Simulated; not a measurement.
# Equation of state of Ac

```cif
data_structure
_symmetry_space_group_name_H-M 'Fm-3m'
_symmetry_Int_Tables_number 225
_cell_length_a 5.3110
_cell_length_b 5.3110
_cell_length_c 5.3110
_cell_angle_alpha 90.000
_cell_angle_beta 90.000
_cell_angle_gamma 90.000
_cell_volume 149.81
loop_
_atom_site_label
_atom_site_type_symbol
_atom_site_symmetry_multiplicity
_atom_site_Wyckoff_symbol
_atom_site_fract_x
_atom_site_fract_y
_atom_site_fract_z
_atom_site_occupancy
Ac1 Ac 4 a 0.00000 0.00000 0.00000 1
```

The runs use the primitive cell with vectors (0.000, 2.655, 2.655), (2.655, 0.000, 2.655), (2.655, 2.655, 0.000) Å, to which the k mesh refers.

Symmetry: Fm-3m, No. 225, cubic system. The conventional cell has a = 5.311 Å, b = 5.311 Å, c = 5.311 Å, α = 90.00°, β = 90.00°, γ = 90.00°. Around Ac (site symmetry m-3m) lie 12 Ac at 3.76 Å.

The cell comes from COD entry 9008458, which wasn't checked; take it as a given geometry.

Spin–orbit coupling is left out, though it moves levels of the heavy atoms by tenths of an eV or more.

All numbers below come from DFT, PBE, all-electron LAPW, scalar-relativistic.

For LAPW: a Γ-centred 11×11×11 k mesh, Fermi–Dirac smearing of 0.05 eV, basis error target 1 meV/atom, no spin polarisation.

The cell above is scaled evenly, with fractional coordinates and shape held.

| V/V(cell) | V (Å³/atom) | P, LAPW (GPa) |
| --- | --- | --- |
| 0.9405 | 35.223 | 9.29 |
| 0.9800 | 36.702 | 7.32 |
| 1.0000 | 37.451 | ? |
| 1.0200 | 38.201 | 5.59 |
| 1.0600 | 39.699 | ? |

(1) Fill in "P, LAPW (GPa)" for the row "1.0000".

(2) What belongs in the row "1.0600", column "P, LAPW (GPa)"?

Answers

(1) 6.42.

(2) 4.07.

Time and hardware: 5 timed runs behind this took 3.7 to 7.9 s of wall time each (median 4 s), on one thread of Intel Xeon Platinum 8488C (Sapphire Rapids), where recorded. Some hosts were shared, and the program was a development build.
